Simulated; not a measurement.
# Eu on a Bi site + Bi on an Eu site in EuMg2Bi2, calculated

Computed with a plane-wave PAW code (scalar-relativistic, PAW set soft_2): PBEsol, collinear spin, 420 eV cutoff, k-mesh 3×3×3.

The relaxed host crystal (no gap at this level of theory):

```xyz
5
Lattice="4.7722 0.0000 0.0000 -2.3861 4.1328 0.0000 0.0000 0.0000 7.6661" Properties=species:S:1:pos:R:3 pbc="T T T"
Eu    0.0000    0.0000    0.0000
Mg    2.3861    1.3776    4.8322
Mg    0.0000    2.7552    2.8339
Bi    2.3861    1.3776    1.8590
Bi    0.0000    2.7552    5.8071
```

Supercell of 20 atoms, rows of the matrix [[0,0,-1],[0,2,0],[2,0,0]] times the cell vectors; Eu on a Bi site at (0.667, 0.333, 0.243); Bi on an Eu site at (0.000, 1.000, 0.000) in fractions of the cell above. Atoms are relaxed at the host's cell, from a start shaken by 0.03 Å near the defect.

The largest move of an atom from its ideal place is 1.4 Å, so the cell rearranged and didn't merely relax: around the ideal place of the first change lie Eu 1.33 Å, Mg 2.63 Å, Mg 2.68 Å, Mg 2.68 Å, Mg 2.68 Å, Eu 3.61 Å, against Mg 2.92 Å, Mg 2.92 Å, Mg 2.92 Å, Mg 2.97 Å, Eu 3.32 Å, Eu 3.32 Å in the perfect crystal.

| charge | moment of the cell (μB) | gap of the cell on the mesh (eV) |
| --- | --- | --- |
| 0 | 29.48 | 0.00 |

At charge 0 the unpaired electrons sit on atoms with moments (μB): 4 Eu of 6.88 to 7.03.

No formation energy is given, since most atoms moved, by that rearrangement or by a distortion of the host itself.

Relaxed cell at charge 0:

```
EuMg2Bi2 Eu_Bi+Bi_Eu charge 0
1.0
     0.0000    0.0000   -7.6661
    -4.7722    8.2656    0.0000
     9.5443    0.0000    0.0000
Eu Bi Mg
4 8 8
Direct
  0.9873 0.9759 0.9517
  0.9875 0.9759 0.5239
  0.9876 0.5485 0.5240
  0.9308 0.1670 0.3332
  0.9928 0.5002 0.9997
  0.7369 0.6588 0.3171
  0.7369 0.1826 0.8409
  0.7367 0.6586 0.8410
  0.2106 0.3257 0.1744
  0.2107 0.8494 0.1745
  0.2107 0.3255 0.6506
  0.2657 0.8336 0.6667
  0.4145 0.1670 0.3330
  0.3495 0.6574 0.3142
  0.3494 0.1859 0.8427
  0.3495 0.6573 0.8428
  0.6309 0.3179 0.1819
  0.6311 0.8649 0.1822
  0.6308 0.3177 0.6352
  0.6397 0.8333 0.6664
```

Caveats: 4f shell without a U, which puts 4f levels too near the Fermi level; open f or d shells may hold a state above the lowest; most atoms moved far, the host may distort by itself; small supercell, so energies and levels can be off by tenths of an eV; one random start near the defect, so other minima are possible.

Wall times, where recorded: PBEsol cell relaxation (5 atoms), 26 s; PBEsol single point (20 atoms), 31 s; PBEsol relaxation (20 atoms), 14 min. They ran on 8 threads of Arm Neoverse V2. Launch command: `dft run input.yaml --threads 8 --pin off --max-ram 14336MiB --backend cpu --events-out ev --progress --plain --runs-dir out`. The times give a sense of scale, and aren't a controlled comparison. The machines were shared, and the program was a development build.
